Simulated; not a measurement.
# (S,Se) mixing in the structure of ZrS2

The calculation used DFT PBEsol, scalar-relativistic, plane waves, PAW. (420 eV cutoff, 6×6×6 k-mesh, Gaussian smearing of 0.10 eV, no spin polarisation)

Reference structure (relaxed):

```
CELL_PARAMETERS angstrom
0.00000 0.00000 -5.88676
-5.44106 -3.14140 0.00000
0.00000 6.28279 0.00000
ATOMIC_POSITIONS crystal
Zr 0.00000 0.33333 0.66667
Zr 0.00000 0.66667 0.33333
Zr 0.00000 0.00000 0.00000
S 0.24684 0.33333 0.33333
S 0.24684 0.66667 0.00000
S 0.24684 0.00000 0.66667
S 0.75316 0.66667 0.66667
S 0.75316 0.00000 0.33333
S 0.75316 0.33333 0.00000
```

Se takes some of the 6 S sites (atoms counted from 1 in the order above); cell and atoms are relaxed within the symmetry of each ordered start. The mixing energy is per mixed site over the two end members in this structure and cell, which needn't be the stable phases, so a gain doesn't show that the mixture is stable. These are small ordered cells, not random alloys. Gaps are Kohn–Sham gaps over the whole zone.

Problem. Give the relaxed cell with Se on sites 4 5 6.

Solution.
```
CELL_PARAMETERS angstrom
0.00000 0.00000 -6.02655
-5.51686 -3.18516 0.00000
0.00000 6.37033 0.00000
ATOMIC_POSITIONS crystal
Zr 0.98675 0.33333 0.66667
Zr 0.98675 0.66667 0.33333
Zr 0.98675 0.00000 0.00000
Se 0.25855 0.33333 0.33333
Se 0.25855 0.66667 0.00000
Se 0.25855 0.00000 0.66667
S 0.75470 0.66667 0.66667
S 0.75470 0.00000 0.33333
S 0.75470 0.33333 0.00000
```
Mixing energy -2.0 meV/site, space group P3m1 (156).

Cost: 7 runs of about 21 core-minutes in all, on Oxide Virtual Turin-like Processor (Zen 5) (shared hosts).